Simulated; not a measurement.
# BaAlGeH (P3m1): convergence with smearing width

Aim: find how far smearing width must go before the results for BaAlGeH settle, at PBEsol. This setting moves, with any that are tied to it; all else stays.

Everything below comes from runs of the program. Logs are shortened: lines on timing, memory, paths and dates and some standing lists are left out, and cuts for length are marked.

### 1 Starting point

Symmetry: P3m1, No. 156, trigonal system. The conventional cell has a = 4.345 Å, b = 4.345 Å, c = 5.216 Å, α = 90.00°, β = 90.00°, γ = 120.00°. Around Ba (site symmetry 3m) lie 3 H at 2.60 Å. Ge (site symmetry 3m) has 3 Al at 2.55 Å as nearest neighbours. Al (site symmetry 3m) is surrounded by 1 H at 1.73 Å. H (site symmetry 3m) has 1 Al at 1.73 Å as nearest neighbours.

### 2 With smearing width 0.3 eV

File input.yaml:

```yaml
crystal:
  lattice:
    - [4.34484, 0.0, 0.0]
    - [-2.17242, 3.7627418154, 0.0]
    - [0.0, 0.0, 5.21606]
  atoms:
    - { symbol: Ba, position: [0.0, 0.0, 0.0] }
    - { symbol: Ge, position: [0.3333333333, 0.6666666667, 0.4551] }
    - { symbol: Al, position: [0.6666666667, 0.3333333333, 0.5395] }
    - { symbol: H, position: [0.6666666667, 0.3333333333, 0.8703] }
hamiltonian:
  xc: pbesol
  pseudopotentials: { kind: paw_fr }
magnetization:
  noncollinear: true
  spin_orbit: true
kpoints:
  mp_grid: { grid: [6, 6, 5] }
scf:
  occupations: { method: fermi_dirac, width: 0.3 }
output:
  forces: true
  stress: true
  eigenvalues: true
```

Potentials or basis: built-in PAW.

On the command line:

```
$ dft run input.yaml --threads 2 --pin off --max-ram 5632MiB --backend cpu --events-out ev --progress --plain --runs-dir out
```

Output:

```text
Warning: RAYON_NUM_THREADS=2 ignored (pool sized by the plan → 2); use --threads N
band count auto-derived: 40 (N_el = 28.0; filled up to band 28; 36 by the electrons, moments and atoms)
Engine: dft, aarch64-unknown-linux-gnu
Pseudopotentials: kind: paw_fr
Pseudopotential: Ba, paw_fr, valence charge 10, recommended cutoff 420 eV (normal), Ba.paw#standard-fr
Pseudopotential: Ge, paw_fr, valence charge 14, recommended cutoff 420 eV (normal), Ge.paw#standard-fr
Pseudopotential: Al, paw_fr, valence charge 3, recommended cutoff 420 eV (normal), Al.paw#standard-fr
Pseudopotential: H, paw_fr, valence charge 1, recommended cutoff 420 eV (normal), H.paw#standard-fr
Functional definition: PBEsol
  exchange = pbesol_x
  correlation = pbesol_c
non-collinear run that drives no moment, with spin-orbit: no starting moment large enough to seed its density (crystal.atoms[].spin), no starting occupations that ask for one, no magnetisation constraint and no magnetic field, so the semilocal B_xc is pinned to zero
Crystal: 4 atoms, lattice volume = 85.275 Å³
Basis set: ecut = 420 eV, 1691 PW (Γ), exchange–correlation on 60×60×72 points (8 copies of the dense FFT grid, shifted against one another)
Bands: 40, of which v1, the nominal top of the filled ones, is band 28 counted from 1 (27 counted from 0)
Symmetry: 6 space group operations + 6 with time reversal
Magnetic group: BNS 156.50 (UNI 1280), of the structure as read, at distance tolerance 4.4e-5 Å
k-points: 27 of 180 (time reversal used)
Projection manifold: j_resolved (fully-relativistic pseudo-atomic orbitals)
Non-local potential: Ba, projectors of the file, l = 0: 3, l = 1: 4, l = 2: 4, l = 3: 4
[... 44 lines left out ...]
  E_nonlocal   = 490.128347
  E_hartree    = 1296.921294
  E_xc         = -290.440073
  E_vxc        = -241.529923  (∫ρ·V_xc dr)
  E_paw        = -7579.651995  (= ΣΔE_a)
  E_vpaw       = -355.192005  (= ΣTr[D̂ρ^β])
  E_aug_tail   = -0.000955  (compensation charges beyond the density's cutoff)
  E_ewald      = -1906.891466
  E_core_change = 1.092543  (= ΣΔE_core)
  E_smearing   = -0.188771  (= −TS)
  E_closure    = 0.000000  (closes the sum)
  Σ components = -10663.351415   (vs F -10663.351415, Δ=0.00e0)
--- Forces (eV/Å), atoms counted from 1 ---
  atom   1  Ba     0.00000000    -0.00000000     0.07235167
  atom   2  Ge    -0.00000000    -0.00000000    -0.04073682
  atom   3  Al     0.00000000     0.00000000    -0.15367245
  atom   4  H      0.00000000    -0.00000000     0.12209146
  max |Σ_I F_I| component: 3.39e-5 eV/Å
--- Stress (GPa, compression-positive) ---
       -0.837867      -0.000000       0.000000
        0.000000      -0.837867       0.000000
        0.000000       0.000000      -1.449222
  P = ⅓ Tr σ = -1.0417 GPa (-10.417 kbar)
--- Band table (eV; the first three rows and the last of 27) ---
  k-point 0: bands = ["-19.6116", "-19.6116", "-16.1193", "-16.1193", "-16.0908", "-16.0908", "-15.5429", "-15.5429", "-15.5142", "-15.5142", "-15.5056", "-15.5056", "-6.2081", "-6.2081", "-4.2910", "-4.2910", "-4.0245", "-4.0245", "-1.6988", "-1.6988", "3.2915", "3.2915", "6.7754", "6.7754", "7.1015", "7.1015", "7.1777", "7.1777", "8.6820", "8.6820", "10.7645", "10.7645", "10.8309", "10.8309", "11.8733", "11.8733", "11.9040", "11.9040", "11.9627", "11.9627"]
  k-point 1: bands = ["-19.6104", "-19.6104", "-16.1193", "-16.1193", "-16.0908", "-16.0908", "-15.5429", "-15.5429", "-15.5143", "-15.5143", "-15.5056", "-15.5056", "-6.2343", "-6.2343", "-4.3835", "-4.3835", "-4.0210", "-4.0210", "-1.4136", "-1.4136", "2.9711", "2.9711", "6.9805", "6.9805", "7.2072", "7.2072", "7.2850", "7.2879", "8.8102", "8.8102", "10.1191", "10.1191", "10.1461", "10.1768", "11.0707", "11.1133", "11.1289", "11.1289", "11.1769", "11.1769"]
  k-point 2: bands = ["-19.6086", "-19.6086", "-16.1193", "-16.1193", "-16.0908", "-16.0908", "-15.5429", "-15.5429", "-15.5143", "-15.5143", "-15.5056", "-15.5056", "-6.2780", "-6.2780", "-4.5043", "-4.5043", "-4.0153", "-4.0153", "-0.9186", "-0.9186", "2.4185", "2.4185", "7.3382", "7.3382", "7.4653", "7.4653", "7.5010", "7.5037", "8.9298", "8.9298", "9.5756", "9.5756", "9.5777", "9.5947", "10.3253", "10.3419", "10.3878", "10.3878", "10.5982", "10.5982"]
  k-point 26: bands = ["-19.5554", "-19.5554", "-16.1185", "-16.1179", "-16.0906", "-16.0900", "-15.5418", "-15.5409", "-15.5149", "-15.5140", "-15.5046", "-15.5042", "-6.4345", "-6.3755", "-4.6117", "-4.4611", "-4.4403", "-4.3934", "-0.0206", "-0.0123", "1.7483", "1.7865", "4.5548", "4.6830", "5.2108", "5.2860", "7.0065", "7.1452", "10.8658", "10.8771", "11.2440", "11.2621", "11.2914", "11.3095", "12.3114", "12.3144", "12.3754", "12.4575", "12.5386", "12.5588"]
```

It took 17 s on 2 threads of Arm Neoverse V1, shared host; peak memory 0.66 GiB.

What came out:

* Free energy: -10663.3514 eV
* Pressure: -1.0 GPa
* Largest force: 0.154 eV/Å
* Band gap on the k mesh: 0.83 eV, indirect (least direct gap 1.28 eV)

### 3 With smearing width 0.2 eV

Edit input.yaml of step 2 so:

```diff
@@ -19,3 +19,3 @@
 scf:
-  occupations: { method: fermi_dirac, width: 0.3 }
+  occupations: { method: fermi_dirac, width: 0.2 }
 output:
```

Potentials or basis: built-in PAW.

On the command line:

```
$ dft run input.yaml --threads 2 --pin off --max-ram 5632MiB --backend cpu --events-out ev --progress --plain --runs-dir out
```

Wall time 16 s (2 threads of Arm Neoverse V1, shared host); peak memory 0.65 GiB.

Results:

```
Free energy            : -10663.3101 eV
Pressure               : -1.2 GPa
Largest force          : 0.133 eV/Å
Band gap on the k mesh : 0.83 eV, indirect (least direct gap 1.27 eV)
```

### 4 With smearing width 0.15 eV

Edit input.yaml of step 3 so:

```diff
@@ -19,3 +19,3 @@
 scf:
-  occupations: { method: fermi_dirac, width: 0.2 }
+  occupations: { method: fermi_dirac, width: 0.15 }
 output:
```

On the command line:

```
$ dft run input.yaml --threads 2 --pin off --max-ram 5632MiB --backend cpu --events-out ev --progress --plain --runs-dir out
```

It took 15 s on 2 threads of Arm Neoverse V1, shared host; peak memory 0.63 GiB.

Results:

| Property | Result |
| --- | --- |
| Free energy | -10663.3026 eV |
| Pressure | -1.2 GPa |
| Largest force | 0.138 eV/Å |
| Band gap on the k mesh | 0.82 eV, indirect (least direct gap 1.27 eV) |

### 5 With smearing width 0.1 eV

Edit input.yaml of step 4 so:

```diff
@@ -19,3 +19,3 @@
 scf:
-  occupations: { method: fermi_dirac, width: 0.15 }
+  occupations: { method: fermi_dirac, width: 0.1 }
 output:
```

On the command line:

```
$ dft run input.yaml --threads 2 --pin off --max-ram 5632MiB --backend cpu --events-out ev --progress --plain --runs-dir out
```

Run time: 15 s. Hardware: 2 threads of Arm Neoverse V1, shared host; peak memory 0.63 GiB.

What came out:

```
Free energy            : -10663.3003 eV
Pressure               : -1.2 GPa
Largest force          : 0.141 eV/Å
Band gap on the k mesh : 0.82 eV, indirect (least direct gap 1.27 eV)
```

### 6 With smearing width 0.05 eV

Edit input.yaml of step 5 so:

```diff
@@ -19,3 +19,3 @@
 scf:
-  occupations: { method: fermi_dirac, width: 0.1 }
+  occupations: { method: fermi_dirac, width: 0.05 }
 output:
```

Potentials or basis: built-in PAW.

On the command line:

```
$ dft run input.yaml --threads 2 --pin off --max-ram 5632MiB --backend cpu --events-out ev --progress --plain --runs-dir out
```

Wall time 15 s (2 threads of Arm Neoverse V1, shared host); peak memory 0.63 GiB.

Results (log left out):

| Property | Result |
| --- | --- |
| Free energy | -10663.3000 eV |
| Pressure | -1.2 GPa |
| Largest force | 0.141 eV/Å |
| Band gap on the k mesh | 0.82 eV, indirect (least direct gap 1.27 eV) |

### 7 With smearing width 0.025 eV

Edit input.yaml of step 6 so:

```diff
@@ -19,3 +19,3 @@
 scf:
-  occupations: { method: fermi_dirac, width: 0.05 }
+  occupations: { method: fermi_dirac, width: 0.025 }
 output:
```

On the command line:

```
$ dft run input.yaml --threads 2 --pin off --max-ram 5632MiB --backend cpu --events-out ev --progress --plain --runs-dir out
```

Wall time 15 s (2 threads of Arm Neoverse V1, shared host); peak memory 0.63 GiB.

It converged, with:

```yaml
Free_energy: -10663.3000 eV
Pressure: -1.2 GPa
Largest_force: 0.141 eV/Å
Band_gap_on_the_k_mesh: 0.82 eV, indirect (least direct gap 1.27 eV)
```

### 8 With smearing width 0.01 eV

Edit input.yaml of step 7 so:

```diff
@@ -19,3 +19,3 @@
 scf:
-  occupations: { method: fermi_dirac, width: 0.025 }
+  occupations: { method: fermi_dirac, width: 0.01 }
 output:
```

On the command line:

```
$ dft run input.yaml --threads 2 --pin off --max-ram 5632MiB --backend cpu --events-out ev --progress --plain --runs-dir out
```

It took 15 s on 2 threads of Arm Neoverse V1, shared host; peak memory 0.63 GiB.

The run converged. Its results:

- Free energy: -10663.3000 eV
- Pressure: -1.2 GPa
- Largest force: 0.141 eV/Å
- Band gap on the k mesh: 0.82 eV, indirect (least direct gap 1.27 eV)

### 9 With smearing width 0.005 eV

Edit input.yaml of step 8 so:

```diff
@@ -19,3 +19,3 @@
 scf:
-  occupations: { method: fermi_dirac, width: 0.01 }
+  occupations: { method: fermi_dirac, width: 0.005 }
 output:
```

Potentials or basis: built-in PAW.

On the command line:

```
$ dft run input.yaml --threads 2 --pin off --max-ram 5632MiB --backend cpu --events-out ev --progress --plain --runs-dir out
```

It took 15 s on 2 threads of Arm Neoverse V1, shared host; peak memory 0.63 GiB.

The run converged. Its results:

```
Free energy            : -10663.3000 eV
Pressure               : -1.2 GPa
Largest force          : 0.141 eV/Å
Band gap on the k mesh : 0.82 eV, indirect (least direct gap 1.27 eV)
```

### 10 The series at a glance

```csv
smearing width,"energy less the tightest run, at zero smearing (meV/atom)",pressure (GPa),largest force (eV/Å),gap on the mesh (eV),SCF cycles,CPU time (s),peak memory (GiB)
0.3 eV,10.75,-1.04,0.154,0.833,9,34,0.66
0.2 eV,3.03,-1.18,0.133,0.825,9,32,0.65
0.15 eV,0.99,-1.21,0.138,0.823,8,30,0.63
0.1 eV,0.14,-1.22,0.141,0.822,8,30,0.63
0.05 eV,0.00,-1.22,0.141,0.822,8,29,0.63
0.025 eV,0.00,-1.22,0.141,0.822,8,29,0.63
0.01 eV,0.00,-1.22,0.141,0.822,8,29,0.63
0.005 eV,0.00,-1.22,0.141,0.822,8,29,0.63
```

Against the tightest run, the energy stays within 1 meV/atom from 0.15 eV on; the pressure stays within 0.1 GPa from 0.2 eV on; the largest force stays within 0.005 eV/Å from 0.15 eV on; the gap on the mesh stays within 0.01 eV from 0.2 eV on. The tightest run that finished is the yardstick and may itself not be fully converged.

Caveats: odd divisions of the mesh miss points on the zone boundary, where band edges often lie, so the gap on the mesh can be too wide; the PAW data sets come from PBE, with cores solved anew for the run's functional, which leaves a small shift of forces and pressure.
